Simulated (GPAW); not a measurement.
The system is MnAu.

```
Au Mn
1.0
     3.20776    0.00000    0.00000
     0.00000    3.20776    0.00000
     0.00000    0.00000    3.20776
Au Mn
1 1
Cartesian
  0.0000 0.0000 0.0000
  1.6039 1.6039 1.6039
```

The cell comes from a database or a generator and needn't be the stable form of this composition.

```yaml
Program: GPAW 26.7.0
Task: single point
Functional: PBE
Potentials_or_basis: GPAW PAW data sets (gpaw-data 1.2.1)
Cutoff: 600 eV
Basis: pw
k_mesh: 8 × 8 × 8
Occupations: fermi-dirac, width 0.05 eV
Spin: collinear spin, ferromagnetic start
Starting_moments: "[0.0, 4.0] μB"
```

On this cell: pressure 1.1 GPa; largest force zero by symmetry; net moment 4.02 μB per cell; site moments Au +0.06; Mn +3.76 μB; band gap on the k mesh none (metal or under the smearing width).

The same run follows on a disturbed copy (atoms moved at random, drawn with an rms of 0.05 Å):

```
Au Mn
1.0
     3.20776    0.00000    0.00000
     0.00000    3.20776    0.00000
     0.00000    0.00000    3.20776
Au Mn
1 1
Direct
  0.99936 0.99638 0.97845
  0.50045 0.51444 0.49863
```

What does the disturbed cell give?

The energy (extrapolated to zero smearing) moves by +8.4 meV/atom; pressure 1.5 GPa; largest force 0.392 eV/Å; net moment 4.02 μB per cell; site moments Au +0.06; Mn +3.76 μB; band gap on the k mesh none (metal or under the smearing width).

Forces on the atoms (eV/Å):
```
Au   0.016  0.261  0.291
Mn  -0.016 -0.261 -0.291
```

Stress tensor (GPa, compression positive):
```
1.60 0.02 0.02
0.02 1.44 0.33
0.02 0.33 1.40
```

Caveats: with these Cu and Au data sets, volumes or pressures lay over 1.5 % or 2 GPa off other programs in two to four cells of ten.

Cost: of two timed runs behind this (PBE single point; inputs of 2 atoms), the shorter took 40 s of wall time and the longer 3.7 min, on one thread of AMD EPYC 7R43 (Zen 3). The hosts were shared, so the times are rough.
